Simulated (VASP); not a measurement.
Input of a VASP 6.6.1 run:

Contents of INCAR:

```
PREC     = Accurate       # precision mode
ENCUT    = 520            # plane-wave cutoff, eV
EDIFF    = 1E-8           # SCF threshold, eV
ISMEAR   = 0              # smearing method
SIGMA    = 0.02           # smearing width, eV
LREAL    = False          # projectors in reciprocal space
LASPH    = True           # aspherical terms in the spheres
NELM     = 80             # most SCF steps
ALGO     = Fast           # electronic algorithm
ISIF     = 2              # what is computed and relaxed
LWAVE    = False          # write WAVECAR
LCHARG   = False          # write CHGCAR
GGA      = PE             # functional
LEPSILON = True           # dielectric tensor by DFPT
```

File KPOINTS:

```
regular mesh
0
Gamma
  4 4 5
```

File POSCAR:

```
WO3
1.0
    5.3031000000      0.0000000000      0.0000000000
    0.0000000000      5.3031000000      0.0000000000
    0.0000000000      0.0000000000      3.9348000000
W O
2 6
Direct
    0.0000000000      0.5000000000      0.0664000000
    0.5000000000      0.0000000000      0.9336000000
    0.0000000000      0.5000000000      0.5060000000
    0.5000000000      0.0000000000      0.4940000000
    0.2500000000      0.2500000000      0.0000000000
    0.7500000000      0.2500000000      0.0000000000
    0.7500000000      0.7500000000      0.0000000000
    0.2500000000      0.7500000000      0.0000000000
```

Potentials or basis: VASP PAW PBE potentials, release 64 (W_sv, O).

Command:

```bash
$ cat potpaw_PBE.64/W_sv/POTCAR potpaw_PBE.64/O/POTCAR > POTCAR
$ mpirun -np 1 vasp_std > vasp.out
```

(1) Predict the electronic dielectric tensor (diagonal).

(2) Predict the Born charges (mean of the diagonal).

(3) What does it give for the band gap on the k mesh?

Results:

(1) 8.72, 8.72, 4.57.

(2) W +10.51; O -2.42, -4.04 e.

(3) 0.62 eV, indirect (least direct gap 0.63 eV).

Caveat: the gap is small at this level, which inflates the dielectric constant; spin-orbit coupling is left out, which moves the levels of the heavy elements; an odd mesh through Γ misses points on the zone boundary, where band edges often lie; the cell was measured hot, at 1200 K.

Cost: the VASP run behind this (8 atoms in its input) took 6.1 min on one MPI rank of Intel Xeon 6975P-C (Granite Rapids). The host was shared, so the time is rough.
